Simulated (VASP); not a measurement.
# TiSe in VASP: further runs

Runs on TiSe. Level: PBE. Tasks: single point.

All numbers are computed with VASP 6.6.1; they aren't measurements. Logs are shortened: lines on timing, memory, paths and dates and some standing lists are left out, and cuts for length are marked.

**1. The structure**

The cell holds a slab with vacuum, 4 atoms: a = 4.178 Å, b = 4.178 Å, c = 14.866 Å, α = 90.00°, β = 90.00°, γ = 90.00°.

**2. Single point, PBE**

INCAR

```
PREC = Accurate
ENCUT = 300
EDIFF = 1E-7
ISMEAR = 1
SIGMA = 0.1
LREAL = False
LASPH = True
NELM = 120
ALGO = Normal
ISIF = 2
LWAVE = False
LCHARG = False
LDIPOL = True
IDIPOL = 3
DIPOL = 0.5 0.5 0.500
GGA = PE
NBANDS = 30
LVHAR = True
LVACPOTAV = True
```

KPOINTS

```
Automatic mesh
0
Gamma
  10 10 1
```

POSCAR

```
TiSe
1.0
    4.1783570000      0.0000000000      0.0000000000
    0.0000000000      4.1783570000      0.0000000000
    0.0000000000      0.0000000000     14.8658683614
Se Ti
2 2
Direct
    0.0000000000      0.5000000000      0.4036091168
    0.5000000000      0.0000000000      0.5963908832
    0.5000000000      0.5000000000      0.5000000000
    0.0000000000      0.0000000000      0.5000000000
```

Potentials or basis: VASP PAW PBE potentials, release 64 (Se, Ti_sv).

Started as:

```sh
$ cat potpaw_PBE.64/Se/POTCAR potpaw_PBE.64/Ti_sv/POTCAR > POTCAR
$ mpirun -np 1 vasp_std > vasp.out
```

OUTCAR:

```text
PREC = Accurate
   ENCUT = 300
   EDIFF = 1E-7
   ISMEAR = 1
   LREAL = False
   LASPH = True
   NELM = 120
   ISIF = 2
   GGA = PE

 Found     21 irreducible k-points:

 Following reciprocal coordinates:
            Coordinates               Weight
  0.000000  0.000000  0.000000      1.000000
  0.100000  0.000000  0.000000      4.000000
  0.200000  0.000000  0.000000      4.000000
  0.300000  0.000000  0.000000      4.000000
  0.400000  0.000000  0.000000      4.000000
  0.500000  0.000000  0.000000      2.000000
   k-points           NKPTS =     21   k-points in BZ     NKDIM =     21   number of bands    NBANDS=     30
   number of dos      NEDOS =    301   number of ions     NIONS =      4
   total plane-waves  NPLWV =  48384
   dimension x,y,z NGX =    24 NGY =   24 NGZ =   84
   dimension x,y,z NGXF=    48 NGYF=   48 NGZF=  168
   ions per type =               2   2
   NGX,Y,Z   is equivalent  to a cutoff of   9.55,  9.55,  9.39 a.u.
   NGXF,Y,Z  is equivalent  to a cutoff of  19.10, 19.10, 18.79 a.u.
 SYSTEM =  unknown system
   PREC   = accura    normal or accurate (medium, high low for compatibility)
   ISTART =      0    job   : 0-new  1-cont  2-samecut
   ICHARG =      2    charge: 1-file 2-atom 10-const
   ISPIN  =      1    spin polarized calculation?
   LNONCOLLINEAR =      F non collinear calculations
   LSORBIT =      F    spin-orbit coupling
   LASPH  =      T    aspherical Exc in radial PAW
   ENCUT  =  300.0 eV  22.05 Ry    4.70 a.u.   5.90  5.90 20.99*2*pi/ulx,y,z
   NELM   =    120;   NELMIN=  2; NELMDL= -5     # of ELM steps
   EDIFF  = 0.1E-06   stopping-criterion for ELM
   LREAL  =      F    real-space projection
   EDIFFG = 0.1E-05   stopping-criterion for IOM
   NSW    =      0    number of steps for IOM
   IBRION =     -1    ionic relax: 0-MD 1-quasi-New 2-CG
   NFREE  =      0    steps in history (QN), initial steepest desc. (CG)
   ISIF   =      2    stress and relaxation
   ISYM   =      2    0-nonsym 1-usesym 2-fastsym
   POTIM  = 0.5000    time-step for ionic-motion
   TEBEG  =    0.0;   TEEND  =   0.0 temperature during run
   PSTRESS=    0.0 pullay stress
   NELECT =      36.0000    total number of electrons
   NUPDOWN=      -1.0000    fix difference up-down
   EMIN   =  10.00;   EMAX   =-10.00  energy-range for DOS
   EFERMI =   0.00;   METHOD = LEGACY
   ISMEAR =     1;   SIGMA  =   0.10  broadening in eV -4-tet -1-fermi 0-gaus
   EFERMI_NEDOS =   21; number of points for ismear=-14 and -15
   IALGO  =     38    algorithm
   IMIX   =      4    mixing-type and parameters
     AMIX     =   0.40;   BMIX     =  1.00
     AMIX_MAG =   1.60;   BMIX_MAG =  1.00
  volume/ion in A,a.u.               =      64.88       437.86
  Fermi-wavevector in a.u.,A,eV,Ry     =   0.847439  1.601428  9.771067  0.718153
  Thomas-Fermi vector in A             =   1.962945
   LORBIT       =      0    0 simple, 1 ext, 2 COOP (PROOUT), +10 PAW based schemes
   GGA     = PE    functional components
   LHFCALC =     F    Hartree Fock is set to
   AEXX    =    0.0000 exact exchange contribution
   IVDW    =     0    specifies the selected vdW correction
   LEPSILON=     F    determine dielectric tensor
   LRPA    =     F    only Hartree local field effects (RPA)
 non-spin polarized calculation
 Methfessel and Paxton  Order N= 1 SIGMA  =   0.10
  energy-cutoff  :      300.00
  volume of cell :      259.54
 maximum number of plane-waves:      3104
 NGX is ok and might be reduce to    24
   NGX = 11   NGY = 11   NGZ = 41

 number of electron      35.9999922 magnetization

 dipolmoment           0.000000      0.000000      0.000000 electrons x Angstroem

 Free energy of the ion-electron system (eV)
  ---------------------------------------------------
  ext. energy  EPLUGINS =         0.00000000
  ---------------------------------------------------
  free energy    TOTEN  =       -25.98627459 eV

  energy without entropy =      -25.99006508  energy(sigma->0) =      -25.98753808

 E-fermi :  -0.8455     XC(G=0):  -4.1163

 val. band max:       -0.9259540706   @ k =   0.4000   0.3000   0.0000
 cond. band min:      -0.8230737755   @ k =   0.3000   0.1000   0.0000
 fundamental gap:      0.1028802952
 Fermi energy:        -0.8454872217

 k-point     1 :       0.0000    0.0000    0.0000
  band No.  band energies     occupation
      1     -58.0449      2.00000
      2     -57.9735      2.00000
      3     -34.5481      2.00000
      4     -34.4633      2.00000
      5     -34.3879      2.00000
      6     -34.3879      2.00000
[... 22 lines left out ...]
     29       3.2860      0.00000
     30       4.3728      0.00000

 k-point     2 :       0.1000    0.0000    0.0000
  band No.  band energies     occupation
      1     -58.0431      2.00000
      2     -57.9752      2.00000
      3     -34.5460      2.00000
      4     -34.4650      2.00000
      5     -34.3822      2.00000
      6     -34.3809      2.00000
[... 22 lines left out ...]
     29       3.3705      0.00000
     30       4.4558      0.00000

 k-point     3 :       0.2000    0.0000    0.0000
  band No.  band energies     occupation
      1     -58.0380      2.00000
      2     -57.9802      2.00000
      3     -34.5397      2.00000
      4     -34.4707      2.00000
      5     -34.3659      2.00000
      6     -34.3610      2.00000
[... 22 lines left out ...]
     29       3.6204      0.00000
     30       4.6722      0.00000

 k-point     4 :       0.3000    0.0000    0.0000
  band No.  band energies     occupation
      1     -58.0300      2.00000
      2     -57.9880      2.00000
      3     -34.5298      2.00000
      4     -34.4796      2.00000
      5     -34.3393      2.00000
      6     -34.3299      2.00000
[... 22 lines left out ...]
     29       4.0095      0.00000
     30       4.8979      0.00000

 k-point     5 :       0.4000    0.0000    0.0000
  band No.  band energies     occupation
      1     -58.0199      2.00000
      2     -57.9979      2.00000
      3     -34.5174      2.00000
      4     -34.4910      2.00000
      5     -34.3038      2.00000
      6     -34.2905      2.00000
[... 22 lines left out ...]
     29       4.3884      0.00000
     30       5.0459      0.00000

 k-point     6 :       0.5000    0.0000    0.0000
  band No.  band energies     occupation
      1     -58.0089      2.00000
      2     -58.0089      2.00000
      3     -34.5040      2.00000
      4     -34.5040      2.00000
      5     -34.2614      2.00000
      6     -34.2614      2.00000
[... 22 lines left out ...]
     29       4.6632      0.00000
     30       4.6632      0.00000

 [... further k-points ...]

------------------------ aborting loop because EDIFF is reached ----------------------------------------

  FORCE on cell =-STRESS in cart. coord.  units (eV):
  Direction    XX          YY          ZZ          XY          YZ          ZX
  --------------------------------------------------------------------------------------
  -------------------------------------------------------------------------------------
  Total       -0.2161662     -0.2161662     -0.0447422      0.0000000      0.0000000     -0.0000000
  in kB       -1.3344336     -1.3344336     -0.2762019      0.0000000      0.0000000     -0.0000000
  external PRESSURE =      -0.9816897 kB  Pullay stress =       0.0000000 kB

 VOLUME and BASIS-vectors are now :
 -----------------------------------------------------------------------------
  energy-cutoff  :      300.00
  volume of cell :      259.54
      direct lattice vectors                 reciprocal lattice vectors
     4.178357000  0.000000000  0.000000000     0.239328521  0.000000000  0.000000000
     0.000000000  4.178357000  0.000000000     0.000000000  0.239328521  0.000000000
     0.000000000  0.000000000 14.865868361     0.000000000  0.000000000  0.067268186

 POSITION                                       TOTAL-FORCE (eV/Angst)
 -----------------------------------------------------------------------------------
      0.00000      2.08918      6.00000         0.000000      0.000000     -0.038773
      2.08918      0.00000      8.86587         0.000000      0.000000      0.038773
      2.08918      2.08918      7.43293         0.000000     -0.000000      0.000000
      0.00000      0.00000      7.43293         0.000000      0.000000      0.000000
 -----------------------------------------------------------------------------------
    total drift:                                0.000000      0.000000      0.000000

  FREE ENERGIE OF THE ION-ELECTRON SYSTEM (eV)
  ---------------------------------------------------
  free  energy   TOTEN  =       -25.9862745877 eV

  energy  without entropy=      -25.9900650752  energy(sigma->0) =      -25.98753808

 vacuum level on the upper side and lower side of the slab         3.374         3.374
```

It took 42 s on 1 thread of Intel Xeon 6975P-C (Granite Rapids), shared host; peak memory 0.23 GiB.

These settings aren't checked as converged: the numbers below hold their error.

Results:

- Free energy: -25.9863 eV
- Largest force: 0.039 eV/Å
- Band gap on the k mesh: none (metal or under the smearing width)
- Work function of the upper face: 4.22 eV
- Work function of the lower face: 4.22 eV

Caveat: the cutoff is under 1.25 times the usual one of these potentials, so pressure, stress and relaxed cells hold a basis-set (Pulay) error.

**3. Single point, PBE**

This run uses another cell than the first one, of 77.98 Å³/atom, 1.202 times its volume.

Changes to INCAR since step 2:

```diff
@@ -1,3 +1,3 @@
 PREC = Accurate
-ENCUT = 300
+ENCUT = 400
 EDIFF = 1E-7
```

KPOINTS

```
Automatic mesh
0
Gamma
  8 8 1
```

POSCAR

```
TiSe
1.0
    4.1783570000      0.0000000000      0.0000000000
    0.0000000000      4.1783570000      0.0000000000
    0.0000000000      0.0000000000     17.8658683614
Se Ti
2 2
Direct
    0.0000000000      0.5000000000      0.4197948764
    0.5000000000      0.0000000000      0.5802051236
    0.5000000000      0.5000000000      0.5000000000
    0.0000000000      0.0000000000      0.5000000000
```

Potentials or basis: VASP PAW PBE potentials, release 64 (Se, Ti_sv).

Started as:

```sh
$ cat potpaw_PBE.64/Se/POTCAR potpaw_PBE.64/Ti_sv/POTCAR > POTCAR
$ mpirun -np 1 vasp_std > vasp.out
```

OUTCAR:

```text
PREC = Accurate
   ENCUT = 400
   EDIFF = 1E-7
   ISMEAR = 1
   LREAL = False
   LASPH = True
   NELM = 120
   ISIF = 2
   GGA = PE

 Found     15 irreducible k-points:

 Following reciprocal coordinates:
            Coordinates               Weight
  0.000000  0.000000  0.000000      1.000000
  0.125000  0.000000  0.000000      4.000000
  0.250000  0.000000  0.000000      4.000000
  0.375000  0.000000  0.000000      4.000000
  0.500000  0.000000  0.000000      2.000000
  0.125000  0.125000  0.000000      4.000000
   k-points           NKPTS =     15   k-points in BZ     NKDIM =     15   number of bands    NBANDS=     30
   number of dos      NEDOS =    301   number of ions     NIONS =      4
   total plane-waves  NPLWV =  94080
   dimension x,y,z NGX =    28 NGY =   28 NGZ =  120
   dimension x,y,z NGXF=    56 NGYF=   56 NGZF=  240
   ions per type =               2   2
   NGX,Y,Z   is equivalent  to a cutoff of  11.14, 11.14, 11.17 a.u.
   NGXF,Y,Z  is equivalent  to a cutoff of  22.28, 22.28, 22.33 a.u.
 SYSTEM =  unknown system
   PREC   = accura    normal or accurate (medium, high low for compatibility)
   ISTART =      0    job   : 0-new  1-cont  2-samecut
   ICHARG =      2    charge: 1-file 2-atom 10-const
   ISPIN  =      1    spin polarized calculation?
   LNONCOLLINEAR =      F non collinear calculations
   LSORBIT =      F    spin-orbit coupling
   LASPH  =      T    aspherical Exc in radial PAW
   ENCUT  =  400.0 eV  29.40 Ry    5.42 a.u.   6.81  6.81 29.13*2*pi/ulx,y,z
   NELM   =    120;   NELMIN=  2; NELMDL= -5     # of ELM steps
   EDIFF  = 0.1E-06   stopping-criterion for ELM
   LREAL  =      F    real-space projection
   EDIFFG = 0.1E-05   stopping-criterion for IOM
   NSW    =      0    number of steps for IOM
   IBRION =     -1    ionic relax: 0-MD 1-quasi-New 2-CG
   NFREE  =      0    steps in history (QN), initial steepest desc. (CG)
   ISIF   =      2    stress and relaxation
   ISYM   =      2    0-nonsym 1-usesym 2-fastsym
   POTIM  = 0.5000    time-step for ionic-motion
   TEBEG  =    0.0;   TEEND  =   0.0 temperature during run
   PSTRESS=    0.0 pullay stress
   NELECT =      36.0000    total number of electrons
   NUPDOWN=      -1.0000    fix difference up-down
   EMIN   =  10.00;   EMAX   =-10.00  energy-range for DOS
   EFERMI =   0.00;   METHOD = LEGACY
   ISMEAR =     1;   SIGMA  =   0.10  broadening in eV -4-tet -1-fermi 0-gaus
   EFERMI_NEDOS =   21; number of points for ismear=-14 and -15
   IALGO  =     38    algorithm
   IMIX   =      4    mixing-type and parameters
     AMIX     =   0.40;   BMIX     =  1.00
     AMIX_MAG =   1.60;   BMIX_MAG =  1.00
  volume/ion in A,a.u.               =      77.98       526.23
  Fermi-wavevector in a.u.,A,eV,Ry     =   0.797071  1.506247  8.644093  0.635323
  Thomas-Fermi vector in A             =   1.903718
   LORBIT       =      0    0 simple, 1 ext, 2 COOP (PROOUT), +10 PAW based schemes
   GGA     = PE    functional components
   LHFCALC =     F    Hartree Fock is set to
   AEXX    =    0.0000 exact exchange contribution
   IVDW    =     0    specifies the selected vdW correction
   LEPSILON=     F    determine dielectric tensor
   LRPA    =     F    only Hartree local field effects (RPA)
 non-spin polarized calculation
 Methfessel and Paxton  Order N= 1 SIGMA  =   0.10
  energy-cutoff  :      400.00
  volume of cell :      311.91
 maximum number of plane-waves:      5700
 NGX is ok and might be reduce to    28
   NGX = 13   NGY = 13   NGZ = 59

 dipolmoment           0.000000      0.000000     -0.000000 electrons x Angstroem

 number of electron      35.9999984 magnetization

 dipolmoment           0.000000      0.000000      0.000000 electrons x Angstroem

 Free energy of the ion-electron system (eV)
  ---------------------------------------------------
  ext. energy  EPLUGINS =         0.00000000
  ---------------------------------------------------
  free energy    TOTEN  =       -25.98528020 eV

  energy without entropy =      -25.98182599  energy(sigma->0) =      -25.98412879

 E-fermi :  -1.3797     XC(G=0):  -3.4340

 val. band max:       -1.4374296863   @ k =   0.5000   0.2500   0.0000
 cond. band min:      -1.3549943232   @ k =   0.3750   0.0000   0.0000
 fundamental gap:      0.0824353631
 Fermi energy:        -1.3797001194

 k-point     1 :       0.0000    0.0000    0.0000
  band No.  band energies     occupation
      1     -58.6408      2.00000
      2     -58.5703      2.00000
      3     -35.1237      2.00000
      4     -35.0387      2.00000
      5     -34.9690      2.00000
      6     -34.9690      2.00000
[... 187 lines left out ...]
     29       2.9915      0.00000
     30       3.8630      0.00000

 [... further k-points ...]

------------------------ aborting loop because EDIFF is reached ----------------------------------------

  FORCE on cell =-STRESS in cart. coord.  units (eV):
  Direction    XX          YY          ZZ          XY          YZ          ZX
  --------------------------------------------------------------------------------------
  -------------------------------------------------------------------------------------
  Total       -0.3195445     -0.3195445      0.0042879      0.0000000      0.0000000      0.0000000
  in kB       -1.6413708     -1.6413708      0.0220252      0.0000000      0.0000000      0.0000000
  external PRESSURE =      -1.0869055 kB  Pullay stress =       0.0000000 kB

 VOLUME and BASIS-vectors are now :
 -----------------------------------------------------------------------------
  energy-cutoff  :      400.00
  volume of cell :      311.91
      direct lattice vectors                 reciprocal lattice vectors
     4.178357000  0.000000000  0.000000000     0.239328521  0.000000000  0.000000000
     0.000000000  4.178357000  0.000000000     0.000000000  0.239328521  0.000000000
     0.000000000  0.000000000 17.865868361     0.000000000  0.000000000  0.055972650

 POSITION                                       TOTAL-FORCE (eV/Angst)
 -----------------------------------------------------------------------------------
      0.00000      2.08918      7.50000         0.000000     -0.000000     -0.056871
      2.08918      0.00000     10.36587         0.000000      0.000000      0.056871
      2.08918      2.08918      8.93293        -0.000000     -0.000000      0.000000
      0.00000      0.00000      8.93293         0.000000      0.000000      0.000000
 -----------------------------------------------------------------------------------
    total drift:                                0.000000     -0.000000      0.000000

  FREE ENERGIE OF THE ION-ELECTRON SYSTEM (eV)
  ---------------------------------------------------
  free  energy   TOTEN  =       -25.9852801963 eV

  energy  without entropy=      -25.9818259915  energy(sigma->0) =      -25.98412879

 vacuum level on the upper side and lower side of the slab         2.807         2.807
```

OSZICAR:

```text
N       E                     dE             d eps       ncg     rms          rms(c)
DAV:   1     0.292614574657E+03    0.29261E+03   -0.15091E+04  1100   0.819E+02
DAV:   2     0.126221247450E+02   -0.27999E+03   -0.27175E+03  1072   0.267E+02
DAV:   3    -0.234143913559E+02   -0.36037E+02   -0.35600E+02  1468   0.867E+01
[... 16 lines left out ...]
DAV:  20    -0.259852767023E+02   -0.57465E-05   -0.19194E-07  1044   0.139E-03    0.911E-04
DAV:  21    -0.259852792100E+02   -0.25077E-05   -0.71888E-08   896   0.747E-04    0.270E-04
DAV:  22    -0.259852798990E+02   -0.68904E-06   -0.23020E-08   836   0.418E-04    0.619E-05
DAV:  23    -0.259852801796E+02   -0.28058E-06   -0.11807E-08   712   0.271E-04    0.278E-05
DAV:  24    -0.259852801963E+02   -0.16706E-07   -0.12937E-09   770   0.113E-04
   1 F= -.25985280E+02 E0= -.25984129E+02  d E =-.345420E-02
```

stdout:

```text
POSCAR found type information on POSCAR SeTi
 POSCAR found :  2 types and       4 ions
 scaLAPACK will be used
 LDA part: xc-table for (Slater+PW92), standard interpolation
 POSCAR, INCAR and KPOINTS ok, starting setup
 FFT: planning ... GRIDC
 FFT: planning ... GRID_SOFT
 FFT: planning ... GRID
 WAVECAR not read
 entering main loop
 -----------------------------------------------------------------------------
|                                                                             |
|           W    W    AA    RRRRR   N    N  II  N    N   GGGG   !!!           |
|           W    W   A  A   R    R  NN   N  II  NN   N  G    G  !!!           |
|           W    W  A    A  R    R  N N  N  II  N N  N  G       !!!           |
|           W WW W  AAAAAA  RRRRR   N  N N  II  N  N N  G  GGG   !            |
|           WW  WW  A    A  R   R   N   NN  II  N   NN  G    G                |
|           W    W  A    A  R    R  N    N  II  N    N   GGGG   !!!           |
|                                                                             |
|     Did not find any points to average over, which means that no vacuum     |
|     field-free region was found. Please increase the size of  your cell     |
|     in the dimension of the dipole correction to obtain accurate            |
|     workfunction values.                                                    |
|                                                                             |
 -----------------------------------------------------------------------------
```

Run time: 62 s. Hardware: 1 thread of Intel Xeon 6975P-C (Granite Rapids), shared host; peak memory 0.32 GiB.

These settings aren't checked as converged: the numbers below hold their error.

Results:

```
Free energy                     : -25.9853 eV
Largest force                   : 0.057 eV/Å
Band gap on the k mesh          : none (metal or under the smearing width)
Work function of the upper face : 4.19 eV
Work function of the lower face : 4.19 eV
```

**4. For comparison**

An earlier run on the cell as given: functional PBE; potentials or basis VASP PAW PBE potentials, release 64 (Se, Ti_sv); cutoff 520 eV; k mesh 7 × 7 × 5; occupations fermi-dirac, width 0.05 eV; no spin polarisation.

* Pressure: 0.0 GPa
* Largest force: 0.018 eV/Å
* Band gap on the k mesh: none (metal or under the smearing width)
